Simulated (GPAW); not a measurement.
Here is a GPAW 26.7.0 calculation.

File run.py:

```python
from ase.eos import EquationOfState
from ase.io import Trajectory, read
from ase.units import GPa
from gpaw import GPAW, PW

atoms = read('POSCAR')

traj = Trajectory('eos.traj', 'w')
volumes, energies = [], []
for x in [0.94, 0.96, 0.98, 1.0, 1.02, 1.04, 1.06]:
    a = atoms.copy()
    a.set_cell(atoms.cell * x**(1 / 3), scale_atoms=True)
    calc = GPAW(mode=PW(800),
                xc='PBE',
                kpts={'size': (10, 10, 10), 'gamma': True},
                occupations={'name': 'fermi-dirac', 'width': 0.05},
                nbands=11,
                convergence={'density': 1e-05, 'energy': 1e-05},
                maxiter=150,
                txt=f'eos-{x:.2f}.txt')
    a.calc = calc
    energies.append(a.get_potential_energy(force_consistent=True))
    volumes.append(a.get_volume())
    p = -a.get_stress()[:3].mean() / GPa
    calc.write(f'eos-{x:.2f}.gpw')
    traj.write(a)
    print(f'{x:.2f} {volumes[-1]:10.4f} A^3 {energies[-1]:14.6f} eV {p:9.3f} GPa', flush=True)

v0, e0, B = EquationOfState(volumes, energies, eos='birchmurnaghan').fit()
print(f'V0 = {v0:.4f} A^3, E0 = {e0:.6f} eV, B0 = {B / GPa:.2f} GPa')
```

The input POSCAR:

```
GaN
1.0
    0.0000000000      2.2535006075      2.2535006075
    2.2535006075      0.0000000000      2.2535006075
    2.2535006075      2.2535006075      0.0000000000
Ga N
1 1
Direct
    0.0000000000      0.0000000000      0.0000000000
    0.2500000000      0.2500000000      0.2500000000
```

Potentials or basis: GPAW PAW data sets (gpaw-data 1.2.1), pw.

Run with:

```sh
$ OMP_NUM_THREADS=1 python run.py
```

(1) Estimate the bulk modulus.

(2) Estimate the equilibrium volume.

Answers

(1) 182 GPa (rough).

(2) 12.18 Å³/atom (rough: see the caveat).

Caveat: the data sets keep Ga 3d, Li 1s and Be 1s frozen, and some such compounds lay over 1.5 % in volume off other programs; the minimum lies near or beyond the end of the volumes run.

Timing: the PBE equation of state behind this (2 atoms in its input) took 53 s of wall time on one thread of Intel Xeon 6975P-C (Granite Rapids). The host was shared with other jobs.
